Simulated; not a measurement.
# How much do the gradients of Na2CO3 depend on the method?

Cell: a computed structure from the Materials Project (it need not be an observed phase), atoms as given.

Space group C2/m (No. 12); a = 8.7848, b = 5.2644, c = 5.9217 Å, β = 103.20°.

```csv
site,Wyckoff,site symmetry,x,y,z
Na1,4i,m,0.6691,0.0000,0.7408
Na3,2a,2/m,0.0000,0.0000,0.0000
Na4,2c,2/m,0.0000,0.0000,0.5000
C,4i,m,0.3360,0.0000,0.7507
O7,4i,m,0.2118,0.0000,0.8326
O8,8j,1,0.6015,0.2119,0.2918
```

One atom of each set is listed; the run and its k-mesh use a cell of 12 atoms with edges of 5.12, 5.12, 5.92 Å.

First run. All values are calculated (DFT, PBE, plane waves and PAW, scalar-relativistic, 420 eV cutoff, Γ-centred 5×5×4 k-points, Fermi–Dirac smearing 0.02 eV), not measured.

```json
{"site": "Na1", "V_zz (10²¹ V/m²)": "0.67", "η": "0.30"}
{"site": "Na3", "V_zz (10²¹ V/m²)": "-0.38", "η": "0.92"}
{"site": "Na4", "V_zz (10²¹ V/m²)": "0.67", "η": "0.18"}
{"site": "C", "V_zz (10²¹ V/m²)": "2.64", "η": "0.01"}
{"site": "O7", "V_zz (10²¹ V/m²)": "-12.23", "η": "0.93"}
{"site": "O8", "V_zz (10²¹ V/m²)": "11.68", "η": "0.99"}
```

Second run. The same atoms and settings, except that the functional is r2SCAN and the cutoff is 500 eV.

Q: What does the second run give?

A: 

```json
{"site": "Na1", "V_zz": "0.68", "η": "0.35", "change of V_zz": "+0.01"}
{"site": "Na3", "V_zz": "-0.40", "η": "0.98", "change of V_zz": "-0.02"}
{"site": "Na4", "V_zz": "0.68", "η": "0.18", "change of V_zz": "+0.01"}
{"site": "C", "V_zz": "3.12", "η": "0.01", "change of V_zz": "+0.48"}
{"site": "O7", "V_zz": "-12.59", "η": "0.95", "change of V_zz": "-0.36"}
{"site": "O8", "V_zz": "12.09", "η": "0.99", "change of V_zz": "+0.41"}
```

The largest change of V_zz is on C, from 2.64 to 3.12. In per cent, |V_zz| changes by +1 to +2 on Na, +18 on C, +3 to +4 on O (all sites that start above 0.5).

For the second run: The largest force is 0.4 eV/Å, so the atoms aren't at the calculated equilibrium and relaxing them would move these values.

Cost: of two timed runs behind this (inputs of 12 atoms), the shorter needed 14 s of wall time and the longer 30 s, on one thread of Arm Neoverse V2. Launch command: `dft run input.yaml --threads 1 --pin off --max-ram 2560MiB --backend cpu --events-out ev --progress --plain --runs-dir out`. The hosts were shared, and the program was a development build.
